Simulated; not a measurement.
# GaAs with an As vacancy — gradients around a point defect

Defect: an As vacancy, cell charge +1, 53 atoms; a supercell of GaAs (zinc blende type, F-43m) built from an entry of the Crystallography Open Database (COD), with all atoms left at the host's positions.

```
CELL_PARAMETERS angstrom
0.00000 8.48055 8.48055
8.48055 0.00000 8.48055
8.48055 8.48055 0.00000
ATOMIC_POSITIONS crystal
Ga 0.00000 0.00000 0.00000
Ga 0.00000 0.00000 0.33333
Ga 0.00000 0.00000 0.66667
Ga 0.00000 0.33333 0.00000
Ga 0.00000 0.33333 0.33333
Ga 0.00000 0.33333 0.66667
Ga 0.00000 0.66667 0.00000
Ga 0.00000 0.66667 0.33333
Ga 0.00000 0.66667 0.66667
Ga 0.33333 0.00000 0.00000
Ga 0.33333 0.00000 0.33333
Ga 0.33333 0.00000 0.66667
Ga 0.33333 0.33333 0.00000
Ga 0.33333 0.33333 0.33333
Ga 0.33333 0.33333 0.66667
Ga 0.33333 0.66667 0.00000
Ga 0.33333 0.66667 0.33333
Ga 0.33333 0.66667 0.66667
Ga 0.66667 0.00000 0.00000
Ga 0.66667 0.00000 0.33333
Ga 0.66667 0.00000 0.66667
Ga 0.66667 0.33333 0.00000
Ga 0.66667 0.33333 0.33333
Ga 0.66667 0.33333 0.66667
Ga 0.66667 0.66667 0.00000
Ga 0.66667 0.66667 0.33333
Ga 0.66667 0.66667 0.66667
As 0.08333 0.08333 0.41667
As 0.08333 0.08333 0.75000
As 0.08333 0.41667 0.08333
As 0.08333 0.41667 0.41667
As 0.08333 0.41667 0.75000
As 0.08333 0.75000 0.08333
As 0.08333 0.75000 0.41667
As 0.08333 0.75000 0.75000
As 0.41667 0.08333 0.08333
As 0.41667 0.08333 0.41667
As 0.41667 0.08333 0.75000
As 0.41667 0.41667 0.08333
As 0.41667 0.41667 0.41667
As 0.41667 0.41667 0.75000
As 0.41667 0.75000 0.08333
As 0.41667 0.75000 0.41667
As 0.41667 0.75000 0.75000
As 0.75000 0.08333 0.08333
As 0.75000 0.08333 0.41667
As 0.75000 0.08333 0.75000
As 0.75000 0.41667 0.08333
As 0.75000 0.41667 0.41667
As 0.75000 0.41667 0.75000
As 0.75000 0.75000 0.08333
As 0.75000 0.75000 0.41667
As 0.75000 0.75000 0.75000
```

Atom numbers follow the list; atoms alike are taken as one site, whose name carries the number of the first.

The vacancy sits at fractional position (0.0833, 0.0833, 0.0833).

The numbers come from a DFT calculation (PBE, plane waves and PAW, scalar-relativistic, collinear spin, 420 eV cutoff, Γ-centred 2×2×2 k-points, Fermi–Dirac smearing 0.01 eV, cell charge +1). Start moments as typed (μB): 0.5 0.5 0 0.5 0 0 0 0 0 0.5 0 0 0 0 0 0 0 0 0 0 0 0 0 0 0 0 0 0 0 0 0 0 0 0 0 0 0 0 0 0 0 0 0 0 0 0 0 0 0 0 0 0 0 by atom.

C_Q = eQV_zz/h, which is 24.18 MHz for Q = 1 b and V_zz = 10²¹ V/m²; η = (V_xx − V_yy)/V_zz.

Moments used: Q(69Ga) = 171.0 mb; Q(75As) = 311.0 mb.

(1) What gradients do the nuclei at and around the defect feel?

Answers

(1) The start moments die out, and the cell ends without spin.

```
site  atoms alike  distance (Å)  V_zz (10²¹ V/m²)     η  C_Q (MHz)
 Ga1            4          2.45             11.86  0.00       49.0
As28           12          4.00              5.61  0.08       42.1
 Ga5           12          4.69             -0.39  0.57      -1.63
As41            6          5.65              0.18  1.00       1.33
 Ga3            6          6.16              1.15  0.83       4.74
As35            4          6.92             -1.03  0.00      -7.73
As31            4          6.92             -0.77  0.00      -5.79
Ga14            1          7.34              0.00     –          0
```

The nearest sites are listed, then the nearest (where missing) and the farthest of each element: 8 of 9 sites, with |V_zz| up to 0.18 on the others.

In the pure host every site is cubic and has no gradient, so all of these come from the defect and its images.

The defect repeats with the cell of 53 atoms, so it feels its images. Ga3, As35, As31 and Ga14 lie about as near to a second image as to the first, so V_zz and η there (zeros too) aren't those beside a lone defect. The gap on the mesh is only 0.23 eV, so the electronic state itself may be unsound. A uniform background compensates the cell's charge. With a gap of 0.2 eV on this mesh, small gradients can still move by 0.1 × 10²¹ V/m² or more as the k-mesh gets denser.  The neighbours have not yet relaxed around the defect (largest force 0.32 eV/Å), and relaxing can change the values around it severalfold. Where η is near 1 the sign of V_zz means little.

Hardware: 4 threads of Intel Xeon Platinum 8375C CPU @ 2.90GHz (Ice Lake) (x86_64; 16 cores open to the job, memory cap 10.0 GiB, no GPU), a shared host with a load of 0.5 a core. Wall time 1.7 min, CPU time 6.3 min, peak memory 7.8 GiB.
